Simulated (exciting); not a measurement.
# InTe (Fm-3m) in exciting: notebook, part 2 of 2

exciting sodium. Earlier steps stand in the parts before.

## Step 3: Band structure, PBE, spin-orbit coupling, no magnetisation

input.xml

```xml
<input>
  <title>InTe</title>
  <structure speciespath="./" tshift="false">
    <crystal scale="1">
      <basevect>0.000000000000 5.820356463847 5.820356463847</basevect>
      <basevect>5.820356463847 0.000000000000 5.820356463847</basevect>
      <basevect>5.820356463847 5.820356463847 0.000000000000</basevect>
    </crystal>
    <species speciesfile="Te.xml" rmt="2.3">
      <atom coord="0.500000000000 0.500000000000 0.500000000000"/>
    </species>
    <species speciesfile="In.xml" rmt="2.3">
      <atom coord="0.000000000000 0.000000000000 0.000000000000"/>
    </species>
  </structure>
  <groundstate do="fromscratch" ngridk="6 6 6" rgkmax="9" gmaxvr="14" lmaxapw="10" lmaxmat="10" lmaxvr="8" xctype="GGA_PBE" stype="Fermi Dirac" swidth="0.00183747" nempty="20" ValenceRelativity="iora*" epsengy="1e-05" epspot="1e-05" maxscl="60" outputlevel="normal">
    <spin spinorb="true"/>
  </groundstate>
  <properties>
    <bandstructure>
      <plot1d>
        <path steps="80">
          <point coord="0 0 0" label="G"/>
          <point coord="0.5 0 0.5" label="X"/>
          <point coord="0.5 0.25 0.75" label="W"/>
          <point coord="0.375 0.375 0.75" label="K"/>
          <point coord="0 0 0" label="G"/>
          <point coord="0.5 0.5 0.5" label="L"/>
          <point coord="0.625 0.25 0.625" label="U"/>
          <point coord="0.5 0.25 0.75" label="W"/>
          <point coord="0.5 0.5 0.5" label="L"/>
          <point coord="0.375 0.375 0.75" label="K" breakafter="true"/>
          <point coord="0.625 0.25 0.625" label="U"/>
          <point coord="0.5 0 0.5" label="X"/>
        </path>
      </plot1d>
    </bandstructure>
  </properties>
</input>
```

Potentials or basis: all-electron LAPW+lo, shipped species files, valence relativity iora*.

Command:

```sh
OMP_NUM_THREADS=1 exciting_smp
```

The run converged. Its results:

| Item | Value |
| --- | --- |
| Band gap on the k mesh | none (metal or under the smearing width) |
| All electrons inside the program's atomic spheres | Te 49.02; In 46.64 (radii Te 2.3, In 2.3 bohr) |

Levels at the corners of the path, in eV from the Fermi level:
```tsv
point	band 34	band 35	band 36	band 37	band 38	band 39
Γ	-1.21	-1.21	-1.21	5.02	5.02	5.71
X	-3.35	-2.91	-2.91	2.94	2.94	6.73
W	-4.19	0.47	0.47	2.74	2.74	5.40
K	-2.62	-1.26	-1.26	4.17	4.17	4.92
Γ	-1.21	-1.21	-1.21	5.02	5.02	5.71
L	-0.97	1.27	1.27	2.02	2.02	2.25
U	-2.62	-1.26	-1.26	4.17	4.17	4.92
W	-4.19	0.47	0.47	2.74	2.74	5.40
L	-0.97	1.27	1.27	2.02	2.02	2.25
K	-2.62	-1.26	-1.26	4.17	4.17	4.92
U	-2.62	-1.26	-1.26	4.17	4.17	4.92
X	-3.35	-2.91	-2.91	2.94	2.94	6.73
```

Caveat: total energies with spin-orbit coupling aren't reliable in this program, so none is listed and the log's shouldn't be used.

## Step 4: Band structure, LDA

Changes to input.xml since step 3:

```diff
@@ -15,5 +15,3 @@
   </structure>
-  <groundstate do="fromscratch" ngridk="6 6 6" rgkmax="9" gmaxvr="14" lmaxapw="10" lmaxmat="10" lmaxvr="8" xctype="GGA_PBE" stype="Fermi Dirac" swidth="0.00183747" nempty="20" ValenceRelativity="iora*" epsengy="1e-05" epspot="1e-05" maxscl="60" outputlevel="normal">
-    <spin spinorb="true"/>
-  </groundstate>
+  <groundstate do="fromscratch" ngridk="8 8 8" rgkmax="9" gmaxvr="14" lmaxapw="10" lmaxmat="10" lmaxvr="8" xctype="LDA_PW" stype="Fermi Dirac" swidth="0.00183747" nempty="10" ValenceRelativity="iora*" epsengy="1e-05" epspot="1e-05" maxscl="60" outputlevel="low"/>
   <properties>
@@ -37,2 +35,33 @@
     </bandstructure>
+    <dos nwdos="300" winddos="-0.6 0.5" inttype="tetra" ngrdos="100" nsmdos="2"/>
+    <chargedensityplot>
+      <plot3d>
+        <box grid="22 22 22">
+          <origin coord="0 0 0"/>
+          <point coord="1 0 0"/>
+          <point coord="0 1 0"/>
+          <point coord="0 0 1"/>
+        </box>
+      </plot3d>
+    </chargedensityplot>
+    <elfplot>
+      <plot3d>
+        <box grid="22 22 22">
+          <origin coord="0 0 0"/>
+          <point coord="1 0 0"/>
+          <point coord="0 1 0"/>
+          <point coord="0 0 1"/>
+        </box>
+      </plot3d>
+    </elfplot>
+    <exccplot>
+      <plot3d>
+        <box grid="22 22 22">
+          <origin coord="0 0 0"/>
+          <point coord="1 0 0"/>
+          <point coord="0 1 0"/>
+          <point coord="0 0 1"/>
+        </box>
+      </plot3d>
+    </exccplot>
   </properties>
```

Command:

```sh
OMP_NUM_THREADS=1 exciting_smp
```

Results (log left out):

```
Free energy            : -344752.2009 eV
Band gap on the k mesh : none (metal or under the smearing width)
```

Levels at the corners of the path, in eV from the Fermi level:
```tsv
point	band 15	band 16	band 17	band 18	band 19	band 20	band 21	band 22
Γ	-2.46	-1.66	-1.66	-1.66	5.18	5.18	5.18	5.58
X	-5.30	-4.19	-3.31	-3.31	2.74	6.76	6.76	7.92
W	-5.62	-4.47	-4.47	0.25	2.47	5.27	5.27	8.01
K	-5.84	-4.86	-2.78	-1.53	3.97	4.67	5.70	6.68
Γ	-2.46	-1.66	-1.66	-1.66	5.18	5.18	5.18	5.58
L	-7.09	-1.39	-1.39	1.01	1.88	1.88	1.97	8.58
U	-5.84	-4.86	-2.78	-1.53	3.97	4.67	5.70	6.68
W	-5.62	-4.47	-4.47	0.25	2.47	5.27	5.27	8.01
L	-7.09	-1.39	-1.39	1.01	1.88	1.88	1.97	8.58
K	-5.84	-4.86	-2.78	-1.53	3.97	4.67	5.70	6.68
U	-5.84	-4.86	-2.78	-1.53	3.97	4.67	5.70	6.68
X	-5.30	-4.19	-3.31	-3.31	2.74	6.76	6.76	7.92
```

States per cell in windows of 0.5 eV (zero at the Fermi level; states under -8 eV left out):
| from (eV) | total |
| --- | --- |
| -8.0 | 0.00 |
| -7.5 | 0.03 |
| -7.0 | 0.32 |
| -6.5 | 0.76 |
| -6.0 | 0.54 |
| -5.5 | 0.29 |
| -5.0 | 0.28 |
| -4.5 | 0.39 |
| -4.0 | 0.51 |
| -3.5 | 0.75 |
| -3.0 | 0.73 |
| -2.5 | 0.78 |
| -2.0 | 0.80 |
| -1.5 | 0.33 |
| -1.0 | 0.26 |
| -0.5 | 0.45 |
| 0.0 | 0.55 |
| 0.5 | 0.27 |
| 1.0 | 0.03 |
| 1.5 | 0.27 |
| 2.0 | 0.73 |
| 2.5 | 0.75 |
| 3.0 | 0.80 |
| 3.5 | 0.70 |
| 4.0 | 0.92 |
| 4.5 | 0.70 |
| 5.0 | 0.63 |
| 5.5 | 0.78 |
| 6.0 | 0.70 |
| 6.5 | 0.85 |
| 7.0 | 0.56 |
| 7.5 | 0.48 |

Caveat: the log's total energy holds no entropy term; the free energy is that total less TS from the occupations; the tetrahedron DOS on this energy grid can lose part of the weight of narrow d or f bands; spin-orbit coupling is left out, which moves the levels of the heavy elements.

## Step 5: Band structure, LDA, spin-orbit coupling, no magnetisation

Changes to input.xml since step 4:

```diff
@@ -15,3 +15,5 @@
   </structure>
-  <groundstate do="fromscratch" ngridk="8 8 8" rgkmax="9" gmaxvr="14" lmaxapw="10" lmaxmat="10" lmaxvr="8" xctype="LDA_PW" stype="Fermi Dirac" swidth="0.00183747" nempty="10" ValenceRelativity="iora*" epsengy="1e-05" epspot="1e-05" maxscl="60" outputlevel="low"/>
+  <groundstate do="fromscratch" ngridk="6 6 6" rgkmax="9" gmaxvr="14" lmaxapw="10" lmaxmat="10" lmaxvr="8" xctype="LDA_PW" stype="Fermi Dirac" swidth="0.00183747" nempty="20" ValenceRelativity="iora*" epsengy="1e-05" epspot="1e-05" maxscl="60" outputlevel="high">
+    <spin spinorb="true"/>
+  </groundstate>
   <properties>
```

Command:

```sh
OMP_NUM_THREADS=1 exciting_smp
```

It converged, with:

| Property | Result |
| --- | --- |
| Band gap on the k mesh | none (metal or under the smearing width) |
| All electrons inside the program's atomic spheres | Te 49.04; In 46.66 (radii Te 2.3, In 2.3 bohr) |

Levels at the corners of the path, in eV from the Fermi level:
```
point  band 32  band 33  band 34  band 35  band 36  band 37  band 38  band 39  band 40  band 41
    Γ    -2.00    -1.12    -1.12    -1.12    -1.12     4.97     4.97     5.68     5.68     5.68
    X    -3.92    -3.28    -3.28    -2.82    -2.82     3.00     3.00     6.68     6.68     7.35
    W    -4.33    -4.11    -4.11     0.50     0.50     2.73     2.73     5.44     5.44     5.63
    K    -4.61    -2.54    -2.54    -1.25    -1.25     4.20     4.20     4.93     4.93     5.99
    Γ    -2.00    -1.12    -1.12    -1.12    -1.12     4.97     4.97     5.68     5.68     5.68
    L    -1.45    -0.87    -0.87     1.25     1.25     2.04     2.04     2.25     2.26     2.28
    U    -4.61    -2.54    -2.54    -1.25    -1.25     4.20     4.20     4.93     4.93     5.99
    W    -4.33    -4.11    -4.11     0.50     0.50     2.73     2.73     5.44     5.44     5.63
    L    -1.45    -0.87    -0.87     1.25     1.25     2.04     2.04     2.25     2.26     2.28
    K    -4.61    -2.54    -2.54    -1.25    -1.25     4.20     4.20     4.93     4.93     5.99
    U    -4.61    -2.54    -2.54    -1.25    -1.25     4.20     4.20     4.93     4.93     5.99
    X    -3.92    -3.28    -3.28    -2.82    -2.82     3.00     3.00     6.68     6.68     7.35
```

States per cell in windows of 1 eV (zero at the Fermi level; states under -8 eV left out):
| from (eV) | total |
| --- | --- |
| -8.0 | 0.00 |
| -7.0 | 0.66 |
| -6.0 | 1.10 |
| -5.0 | 0.56 |
| -4.0 | 1.06 |
| -3.0 | 1.61 |
| -2.0 | 1.25 |
| -1.0 | 0.64 |
| 0.0 | 1.01 |
| 1.0 | 0.09 |
| 2.0 | 1.37 |
| 3.0 | 1.61 |
| 4.0 | 1.50 |
| 5.0 | 1.44 |
| 6.0 | 1.39 |
| 7.0 | 1.34 |

Caveat: total energies with spin-orbit coupling aren't reliable in this program, so none is listed and the log's shouldn't be used; the tetrahedron DOS on this energy grid can lose part of the weight of narrow d or f bands.

## Step 6: Overview

| level | spin | k mesh | outputlevel | nempty | gap on the mesh (eV) |
| --- | --- | --- | --- | --- | --- |
| PBE | off | 8 × 8 × 8 | low | 10 | none |
| PBE | SOC, no magnetisation | 6 × 6 × 6 | normal | 20 | none |
| LDA | off | 8 × 8 × 8 | low | 10 | none |
| LDA | SOC, no magnetisation | 6 × 6 × 6 | high | 20 | none |

Alike in all rows: task band structure; potentials or basis all-electron LAPW+lo, shipped species files, valence relativity iora*; cell as given; smearing fermi-dirac 0.05 eV; rgkmax 9.

Caveats: the free energy is that total less TS from the occupations (some runs); spin-orbit coupling is left out, which moves the levels of the heavy elements (some runs); the tetrahedron DOS on this energy grid can lose part of the weight of narrow d or f bands (some runs).

Compare energies only between runs with the same functional and basis.
